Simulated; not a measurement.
# PNO: the cell at several levels of theory

An exercise on one series of results from a longer session: the logs are not shown, and one member is left open.

The runs shown are made with an electronic-structure code. PAW datasets, plane waves, zero pressure. No spin polarisation and no zero-point or thermal motion.

### The cell

It is monoclinic, Cc (No. 9); conventional cell a = 6.556 Å, b = 6.572 Å, c = 4.620 Å, β = 131.0°, 12.53 Å³ an atom. Around P lie 2 N at 1.55 Å and 2 O at 1.60 Å; around N lie 2 P at 1.55 Å; around O lie 2 P at 1.60 Å.

Structure file:

```cif
data_structure
_symmetry_space_group_name_H-M 'P 1'
_symmetry_Int_Tables_number 1
_cell_length_a 4.6415
_cell_length_b 4.6415
_cell_length_c 4.6200
_cell_angle_alpha 117.578
_cell_angle_beta 117.578
_cell_angle_gamma 90.142
_cell_volume 75.16
loop_
_atom_site_label
_atom_site_type_symbol
_atom_site_fract_x
_atom_site_fract_y
_atom_site_fract_z
_atom_site_occupancy
P1 P 0.73041 0.01031 0.00017 1
P2 P 0.01031 0.73041 0.50017 1
N1 N 0.74286 0.38254 0.24963 1
N2 N 0.38254 0.74286 0.74963 1
O1 O 0.88309 0.00078 0.75020 1
O2 O 0.00078 0.88309 0.25020 1
```

Set-up of the first run:

input.yaml reads:

```yaml
crystal:
  lattice:
    - [3.278002254, -3.2861133804, 0.0]
    - [3.278002254, 3.2861133804, 0.0]
    - [-3.0285518603, 0.0, 3.4888659548]
  atoms:
    - { symbol: P, position: [0.7304096, 0.01031392, 0.00016709] }
    - { symbol: P, position: [0.01031392, 0.7304096, 0.50016709] }
    - { symbol: "N", position: [0.74286473, 0.38254462, 0.24963269] }
    - { symbol: "N", position: [0.38254462, 0.74286473, 0.74963269] }
    - { symbol: O, position: [0.88308961, 0.00077752, 0.75020022] }
    - { symbol: O, position: [0.00077752, 0.88308961, 0.25020022] }
kpoints:
  mp_grid: { grid: [6, 6, 6] }
hamiltonian:
  xc: pbe
scf:
  occupations: { method: fermi_dirac, width: 0.02 }
relax:
  f_tol: 0.005
  cell: {}
```

The run is started by

```bash
$ dft run input.yaml --threads 4 --pin off --max-ram 5529MiB --backend cpu --events-out ev --progress --plain --runs-dir out
```

Steps of the session up to this table: PBE: cell and atoms; r2SCAN: cell and atoms; Relaxation with PBEsol; LDA: cell and atoms.

One of the session's tables, all rows but one given; the rest of the session is left out.

| level | a (Å) | b (Å) | c (Å) | β (°) | volume (Å³/atom) |
| --- | --- | --- | --- | --- | --- |
| PBE | 6.668 | 6.677 | 4.683 | 131.203 | 13.072 |
| r2SCAN | 6.554 | 6.571 | 4.619 | 130.814 | 12.548 |
| PBEsol | 6.589 | 6.600 | 4.634 | 130.876 | 12.699 |
| LDA | ? | ? | ? | ? | ? |

Estimate the missing values for LDA.

**Answer.** a (Å): 6.518; b (Å): 6.528; c (Å): 4.582; β (°): 130.479; volume (Å³/atom): 12.359. In the column «a (Å)» it is the lowest.

In words: From the start to the first minimum the volume moved by +4.3 %. The volume runs from LDA (least) to PBE (most), a spread of 5.8 %, or 1.9 % in length if all axes shared it alike.

Wall times with 6 atoms in the input: PBEsol relaxation, 26 s; LDA relaxation, 34 s; PBE relaxation, 34 s; r2SCAN relaxation, 40 s. They ran on 4 threads of Arm Neoverse V1. The times give a sense of scale, and aren't a controlled comparison. The hosts were shared, and the program was a development build.
